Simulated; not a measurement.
EuFe2As2 under changes of volume

One of the cells (18.415 Å³/atom); the others are scaled copies at fixed shape and fractional positions:

```
Eu As Fe
1.0
     0.00000    2.77730    6.02950
     2.74915    0.00000    6.02950
     2.74915    2.77730    0.00000
Eu As Fe
1 2 2
Direct
  0.00000 0.00000 0.00000
  0.63680 0.63680 0.36320
  0.36320 0.36320 0.63680
  0.25000 0.25000 0.25000
  0.75000 0.75000 0.75000
```

```yaml
Program: an electronic-structure code
Functional: PBEsol
Potentials_or_basis: built-in PAW
Cutoff: "420 eV (not typed: the program's choice for these potentials)"
k_mesh: 7 × 7 × 7
Occupations: fermi-dirac, width 0.05 eV
Spin: collinear spin, ferromagnetic start
Starting_moments: "[7.0, 0.0, 0.0, 3.0, 3.0] μB"
```

| volume (Å³/atom) | energy over the lowest point (meV/atom) | pressure (GPa) | moment (μB per cell) | largest force (eV/Å) |
| --- | --- | --- | --- | --- |
| 17.310 | 0.00 | -5.6 | 8.02 | 0.713 |
| 17.678 | 15.35 | -7.6 | 8.11 | 0.841 |
| 18.046 | 35.04 | -9.4 | 8.21 | 0.952 |
| 18.415 | ? | ? | ? | ? |
| 18.783 | 71.12 | -8.9 | 6.99 | 0.899 |
| 19.151 | 115.22 | -8.5 | 11.26 | 0.050 |
| 19.519 | 135.15 | -9.3 | 11.49 | 0.042 |

What does the run at 18.415 Å³/atom give?

Energy over the lowest point 58.51 meV/atom; pressure -10.9 GPa; moment 8.30 μB per cell; largest force 1.046 eV/Å.

The energies don't lie on one smooth curve, so no fit is given. The run at 18.783 Å³/atom lies farthest off; its moment of 6.99 μB against 8.02 to 11.49 μB shows that it ended in another magnetic state.

Energies are extrapolated to zero smearing.

Caveats: without U or exact exchange the f levels are misplaced, which can close gaps and shift moments and volumes; only a ferromagnetic start was run, and an antiferromagnetic order may lie lower in energy; the PAW data sets come from PBE, with cores solved anew for the run's functional, which leaves a small shift of forces and pressure; forces of over 1 eV/Å show positions far from the minimum, so gaps and moduli don't describe the material at rest (some runs); the starting moments weren't kept (some runs).

Cost: 7 timed runs behind this (PBEsol single point; inputs of 5 atoms) took 29 s to 3 min of wall time each (median 36 s), on 2 threads of Intel Xeon 6975P-C (Granite Rapids). Launch command: `dft run input.yaml --threads 2 --pin off --max-ram 5632MiB --backend cpu --events-out ev --progress --plain --runs-dir out`. The hosts were shared, so the times are rough. The program was a development build.
